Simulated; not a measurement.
## Structure relaxation of SrPb3

All numbers below come from DFT PBE, scalar-relativistic, plane waves, PAW. Cutoff 420 eV, Γ-centred k mesh, Gaussian smearing, no spin polarisation in the final step.

A relaxed cell is given with its space group left out.

```yaml
crystal:
  lattice:
    - [5.05023, 0.00000, 0.00000]
    - [0.00000, 5.05023, 0.00000]
    - [0.00000, 0.00000, 5.05023]
  atoms:
    - { symbol: Sr, position: [0.00000, 0.00000, 0.00000] }
    - { symbol: Pb, position: [0.50000, 0.50000, 0.00000] }
    - { symbol: Pb, position: [0.00000, 0.50000, 0.50000] }
    - { symbol: Pb, position: [0.50000, 0.00000, 0.50000] }
```

Energies over the elements count from the elements' standard structures at the same level, with no empirical corrections.

Problem. What space group does it have?

Solution. Pm-3m (No. 221). Conventional cell: a = 5.050 Å. Sr has 12 Pb at 3.57 Å; around Pb lie 4 Sr at 3.57 Å and 8 Pb at 3.57 Å.

Problem. How far does it lie from the elements in energy?

Solution. -0.36 eV/atom.

Problem. Is it a metal?

Solution. Yes, bands cross the Fermi level on the 10×10×10 mesh.

The final run used a 10×10×10 mesh on its 4-atom cell and 0.10 eV smearing. For metals, differences of a few meV/atom aren't resolved. Spin–orbit coupling is left out.

Cost: 2 runs of about 5 core-minutes in all, on AMD EPYC (Zen 3) (shared hosts).